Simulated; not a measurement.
# Rh: equation of state

Aim: scale the cell of Rh up and down at fixed shape and fractional positions, and get the equilibrium volume and bulk modulus with LAPW, PAW and all-electron datasets made for the crystal.

Computed with an electronic-structure code (DFT PBE, scalar-relativistic, unless a step's input says otherwise).

1 further run of the same task is left out (for a known fault of the program).

**Experimental background.**

From “Thermal equation of state of rhodium characterized by XRD in a resistively heated diamond anvil cell”, 2024, pmc:11535440, for a bulk crystal of Rh: bulk modulus 264 ± 1 GPa.

The results are compared with them further down.

## Step 1: The starting structure

It takes space group Fm-3m (No. 225, cubic). Conventional cell: a = 3.831 Å, b = 3.831 Å, c = 3.831 Å, α = 90.00°, β = 90.00°, γ = 90.00°. Rh (site symmetry m-3m) has 12 Rh at 2.71 Å as nearest neighbours.

Structure file:

```
CELL_PARAMETERS angstrom
0.00000 1.91529 1.91529
1.91529 0.00000 1.91529
1.91529 1.91529 0.00000
ATOMIC_POSITIONS crystal
Rh 0.00000 0.00000 0.00000
```

The cell was relaxed by PAW from a hypothetical start (fcc type); it needn't be the stable phase of this composition.

## Step 2: Volume × 0.96, LAPW

input.yaml reads:

```yaml
crystal:
  lattice:
    - [0.0, 1.8894027281, 1.8894027281]
    - [1.8894027281, 0.0, 1.8894027281]
    - [1.8894027281, 1.8894027281, 0.0]
  atoms:
    - { symbol: Rh, position: [0.0, 0.0, 0.0] }
kpoints:
  mp_grid: { grid: [16, 16, 16] }
scf:
  occupations: { method: fermi_dirac, width: 0.05 }
hamiltonian:
  xc: pbe
  pseudopotentials: { kind: all_electron, lapw: { basis_error: 0.0005 } }
output:
  forces: true
  stress: true
  eigenvalues: true
```

Command:

```bash
> dft run input.yaml --threads 1 --pin off --max-ram 2048MiB --backend cpu --events-out ev --progress --plain --runs-dir out
```

Standard output, shortened:

```text
LAPW: plane waves up to 8.890 Å⁻¹, error target 5.0e-4 eV per atom; small_component_spin mean_spin; Rh in spheres of 1.336 Å, 27 of its electrons in bands, Dirac shells []
[...]
Pseudopotentials: kind: all_electron
Pseudopotential: Rh, LAPW, valence charge 27, Koelling and Harmon's equation, gaussian nucleus
Functional definition: PBE
[...]
Crystal: 1 atoms, lattice volume = 13.490 Å³
Basis set: ecut = 301.14095144384214 eV, 169 PW (Γ), exchange–correlation at level 2
Bands: 18, of which v1, the nominal top of the filled ones, is band 14 counted from 1 (13 counted from 0)
Symmetry: 48 space group operations
Space group: Fm-3m (ITA 225), of the structure as read, at distance tolerance 2.4e-5 Å
k-points: 145 of 4096
[...]
SCF iter   1: F=—  HF=-130187.744246 eV  |F-HF|=—  |Δ(HF+E_count)|=         —  Δρ=3.78e-2  dr2=9.56e-2  ethr=3.52e-4  ⟨swp⟩=3.0  Hψ=17123  notcnv=0
[...]
the basis was enlarged: its passes take 683.1 KiB over the memory plan, 1 of 1 planned eigensolver slots
[...]
SCF iter   6: F=-130187.283897 eV  HF=-130187.283897 eV  |F-HF|=6.98e-10  |Δ(HF+E_count)|=   4.75e-7  Δρ=1.60e-6  dr2=8.60e-11  ethr=1.95e-9  ⟨swp⟩=2.6  Hψ=7362  notcnv=0
[...]
SCF converged after 6 iterations
Free energy (F): -130187.283897 eV
[...]
E sigma→0 (E₀):  -130187.278055 eV
Entropy (-TS):   -0.011685 eV (-11.685 meV/atom)
Fermi energy:    25.164726 eV
[...]
--- Forces (eV/Å), atoms counted from 1 ---
  atom   1  Rh    -0.00000000     0.00000000     0.00000000
[...]
--- Stress (GPa, compression-positive) ---
       11.604639       0.000000      -0.000000
        0.000000      11.604639      -0.000000
       -0.000000      -0.000000      11.604639
  P = ⅓ Tr σ = 11.6046 GPa (116.046 kbar)
--- Band table (eV; the first three rows and the last of 145) ---
  k-point 0: bands = ["-271.7727", "-271.7727", "-271.7727", "-271.7464", "-271.7464", "-53.7684", "-21.2067", "-21.2067", "-21.2067", "17.0737", "22.0033", "22.0033", "22.0033", "24.1547", "24.1547", "40.9371", "46.3827", "46.3827"]
[...]
```

Wall time 7.3 s (1 thread of Intel Xeon 6975P-C (Granite Rapids), shared host); peak memory 0.41 GiB.

This run gives: pressure 11.60 GPa; no gap.

## Step 3: Volume × 0.96, PAW

Edit input.yaml of step 2 so:

```diff
@@ -13,3 +13,3 @@
   xc: pbe
-  pseudopotentials: { kind: all_electron, lapw: { basis_error: 0.0005 } }
+  pseudopotentials: { kind: paw }
 output:
@@ -18 +18,2 @@
   eigenvalues: true
+  efg: { contact_densities: true }
```

Command:

```bash
> dft run input.yaml --threads 1 --pin off --max-ram 2048MiB --backend cpu --events-out ev --progress --plain --runs-dir out
```

Standard output, shortened:

```text
Rh: output.efg is read without spin–orbit coupling, which moves field gradients at and beside such atoms by some per cent and up to a factor of two; PAW files take it under magnetization.noncollinear and magnetization.spin_orbit
[...]
Pseudopotentials: kind: paw
Pseudopotential: Rh, paw, valence charge 17, recommended cutoff 420 eV (normal)
[... 1 set-up line as earlier in the session ...]
[...]
Crystal: 1 atoms, lattice volume = 13.490 Å³
Basis set: ecut = 420 eV, 259 PW (Γ), exchange–correlation on 36×36×36 points (8 copies of the dense FFT grid, shifted against one another)
Bands: 13, of which v1, the nominal top of the filled ones, is band 9 counted from 1 (8 counted from 0)
[... 2 set-up lines as earlier in the session ...]
k-points: 145 of 4096
[...]
SCF converged after 6 iterations
Free energy (F): -6402.874903 eV
[...]
E sigma→0 (E₀):  -6402.869058 eV
Entropy (-TS):   -0.011691 eV (-11.691 meV/atom)
Fermi energy:    22.937683 eV
[...]
--- Forces (eV/Å), atoms counted from 1 ---
  atom   1  Rh    -0.00000000     0.00000000    -0.00000000
[...]
--- Stress (GPa, compression-positive) ---
       11.642107       0.000000      -0.000000
        0.000000      11.642107      -0.000000
       -0.000000      -0.000000      11.642107
  P = ⅓ Tr σ = 11.6421 GPa (116.421 kbar)
--- PAW observables at the nuclei: V_zz in 10²¹ V/m², potentials from the cell's mean, atoms counted from 1 ---
  atom   1  Rh V_zz =    -0.000000   η = 0.0000   by run symmetry: forbidden
            electrostatic potential = -7030.296318 V   contact ρ = 789891.777694 e/Å³
--- Band table (eV; the first three rows and the last of 145) ---
  k-point 0: bands = ["-55.9897", "-23.4329", "-23.4329", "-23.4329", "14.8411", "19.7742", "19.7742", "19.7742", "21.9250", "21.9250", "38.7253", "44.1635", "44.1635"]
[...]
```

Wall time 1.4 s (1 thread of Intel Xeon 6975P-C (Granite Rapids), shared host); peak memory 0.4 GiB.

This run gives: pressure 11.64 GPa; no gap.

## Step 4: Volume × 0.96, crystal datasets

Edit input.yaml of step 3 so:

```diff
@@ -13,3 +13,3 @@
   xc: pbe
-  pseudopotentials: { kind: paw }
+  pseudopotentials: { kind: all_electron, datasets: crystal }
 output:
```

Command:

```bash
> dft run input.yaml --threads 1 --pin off --max-ram 2048MiB --backend cpu --events-out ev --progress --plain --runs-dir out
```

Standard output, shortened:

```text
[...]
Rh: output.efg is read without spin–orbit coupling, which moves field gradients at and beside such atoms by some per cent and up to a factor of two; PAW files take it under magnetization.noncollinear and magnetization.spin_orbit
[...]
[... 1 set-up line as earlier in the session ...]
Pseudopotential: Rh, paw, valence charge 17, recommended cutoff 300 eV (normal), Koelling and Harmon's equation, gaussian nucleus
[... 1 set-up line as earlier in the session ...]
[...]
Crystal: 1 atoms, lattice volume = 13.490 Å³
Basis set: ecut = 300 eV, 169 PW (Γ), exchange–correlation on 32×32×32 points (8 copies of the dense FFT grid, shifted against one another)
Bands: 9, of which v1, the nominal top of the filled ones, is band 5 counted from 1 (4 counted from 0)
[... 2 set-up lines as earlier in the session ...]
k-points: 145 of 4096
[...]
Fermi energy:    25.164726 eV
[...]
  The terms above E_closure are by the made datasets' own strengths, without shells solved beside the bands.
--- Forces (eV/Å), atoms counted from 1 ---
  atom   1  Rh     0.00000000     0.00000000     0.00000000
[...]
--- Stress (GPa, compression-positive) ---
       11.607339      -0.000000       0.000000
        0.000000      11.607339      -0.000000
       -0.000000      -0.000000      11.607339
  P = ⅓ Tr σ = 11.6073 GPa (116.073 kbar)
  It holds what live shells' own plane waves past their cutoff add
--- PAW observables at the nuclei: V_zz in 10²¹ V/m², potentials from the cell's mean, atoms counted from 1 ---
  atom   1  Rh V_zz =    -0.000000   η = 0.0000   by run symmetry: forbidden
            electrostatic potential = -7030.328370 V   contact ρ = 789921.131245 e/Å³
--- Band table (eV; the first three rows and the last of 145) ---
  k-point 0: bands = ["17.0736", "22.0034", "22.0034", "22.0034", "24.1547", "24.1547", "40.9370"]
[...]
```

It took 3.8 s on 1 thread of Intel Xeon 6975P-C (Granite Rapids), shared host; peak memory 0.42 GiB.

In short: pressure 11.61 GPa; no gap.

## Step 5: Volume × 0.98, LAPW

input.yaml reads:

```yaml
crystal:
  lattice:
    - [0.0, 1.9024335035, 1.9024335035]
    - [1.9024335035, 0.0, 1.9024335035]
    - [1.9024335035, 1.9024335035, 0.0]
  atoms:
    - { symbol: Rh, position: [0.0, 0.0, 0.0] }
kpoints:
  mp_grid: { grid: [16, 16, 16] }
scf:
  occupations: { method: fermi_dirac, width: 0.05 }
hamiltonian:
  xc: pbe
  pseudopotentials: { kind: all_electron, lapw: { basis_error: 0.0005 } }
output:
  forces: true
  stress: true
  eigenvalues: true
```

Command:

```bash
> dft run input.yaml --threads 1 --pin off --max-ram 2048MiB --backend cpu --events-out ev --progress --plain --runs-dir out
```

Standard output, shortened:

```text
LAPW: plane waves up to 8.824 Å⁻¹, error target 5.0e-4 eV per atom; small_component_spin mean_spin; Rh in spheres of 1.345 Å, 27 of its electrons in bands, Dirac shells []
[...]
[... 3 set-up lines as earlier in the session ...]
[...]
Crystal: 1 atoms, lattice volume = 13.771 Å³
Basis set: ecut = 296.67482349825366 eV, 169 PW (Γ), exchange–correlation at level 2
Bands: 18, of which v1, the nominal top of the filled ones, is band 14 counted from 1 (13 counted from 0)
[... 2 set-up lines as earlier in the session ...]
k-points: 145 of 4096
[...]
SCF iter   1: F=—  HF=-130187.765132 eV  |F-HF|=—  |Δ(HF+E_count)|=         —  Δρ=3.72e-2  dr2=9.54e-2  ethr=3.52e-4  ⟨swp⟩=2.9  Hψ=17096  notcnv=0
[...]
SCF iter   6: F=-130187.298737 eV  HF=-130187.298737 eV  |F-HF|=8.73e-10  |Δ(HF+E_count)|=   4.55e-7  Δρ=1.67e-6  dr2=1.06e-10  ethr=1.81e-9  ⟨swp⟩=2.6  Hψ=7386  notcnv=0
[...]
SCF converged after 6 iterations
Free energy (F): -130187.298737 eV
[...]
E sigma→0 (E₀):  -130187.292715 eV
Entropy (-TS):   -0.012043 eV (-12.043 meV/atom)
Fermi energy:    24.521368 eV
[...]
--- Forces (eV/Å), atoms counted from 1 ---
  atom   1  Rh    -0.00000000     0.00000000     0.00000000
[...]
--- Stress (GPa, compression-positive) ---
        5.425122       0.000000      -0.000000
        0.000000       5.425122       0.000000
       -0.000000       0.000000       5.425122
  P = ⅓ Tr σ = 5.4251 GPa (54.251 kbar)
--- Band table (eV; the first three rows and the last of 145) ---
  k-point 0: bands = ["-272.3789", "-272.3789", "-272.3789", "-272.3527", "-272.3527", "-54.3478", "-21.8136", "-21.8136", "-21.8136", "16.5819", "21.4596", "21.4596", "21.4596", "23.5419", "23.5419", "40.3166", "45.6528", "45.6528"]
[...]
```

Run time: 6.8 s. Hardware: 1 thread of Intel Xeon 6975P-C (Granite Rapids), shared host; peak memory 0.39 GiB.

In short: pressure 5.43 GPa; no gap.

## Step 6: Volume × 0.98, PAW

Edit input.yaml of step 5 so:

```diff
@@ -13,3 +13,3 @@
   xc: pbe
-  pseudopotentials: { kind: all_electron, lapw: { basis_error: 0.0005 } }
+  pseudopotentials: { kind: paw }
 output:
@@ -18 +18,6 @@
   eigenvalues: true
+  efg: { contact_densities: true }
+  write_density: true
+  write_potential: true
+  elf: true
+  volumetric_format: npy
```

Command:

```bash
> dft run input.yaml --threads 1 --pin off --max-ram 2048MiB --backend cpu --events-out ev --progress --plain --runs-dir out
```

Standard output, shortened:

```text
Rh: output.efg is read without spin–orbit coupling, which moves field gradients at and beside such atoms by some per cent and up to a factor of two; PAW files take it under magnetization.noncollinear and magnetization.spin_orbit
[...]
[... 3 set-up lines as earlier in the session ...]
[...]
Crystal: 1 atoms, lattice volume = 13.771 Å³
Basis set: ecut = 420 eV, 283 PW (Γ), exchange–correlation on 36×36×36 points (8 copies of the dense FFT grid, shifted against one another)
Bands: 13, of which v1, the nominal top of the filled ones, is band 9 counted from 1 (8 counted from 0)
[... 2 set-up lines as earlier in the session ...]
k-points: 145 of 4096
[...]
SCF converged after 6 iterations
Free energy (F): -6402.889795 eV
[...]
E sigma→0 (E₀):  -6402.883770 eV
Entropy (-TS):   -0.012050 eV (-12.050 meV/atom)
Fermi energy:    22.339660 eV
[...]
--- Forces (eV/Å), atoms counted from 1 ---
  atom   1  Rh    -0.00000000     0.00000000    -0.00000000
[...]
--- Stress (GPa, compression-positive) ---
        5.460056       0.000000       0.000000
       -0.000000       5.460056      -0.000000
       -0.000000       0.000000       5.460056
  P = ⅓ Tr σ = 5.4601 GPa (54.601 kbar)
--- PAW observables at the nuclei: V_zz in 10²¹ V/m², potentials from the cell's mean, atoms counted from 1 ---
  atom   1  Rh V_zz =    -0.000000   η = 0.0000   by run symmetry: forbidden
            electrostatic potential = -7029.667767 V   contact ρ = 789889.857996 e/Å³
--- Band table (eV; the first three rows and the last of 145) ---
  k-point 0: bands = ["-56.5241", "-23.9947", "-23.9947", "-23.9947", "14.3951", "19.2760", "19.2760", "19.2760", "21.3577", "21.3577", "38.1503", "43.4763", "43.4763"]
[...]
```

Run time: 1.7 s. Hardware: 1 thread of Intel Xeon 6975P-C (Granite Rapids), shared host; peak memory 0.41 GiB.

In short: pressure 5.46 GPa; no gap.

[end of part 1 of 2]
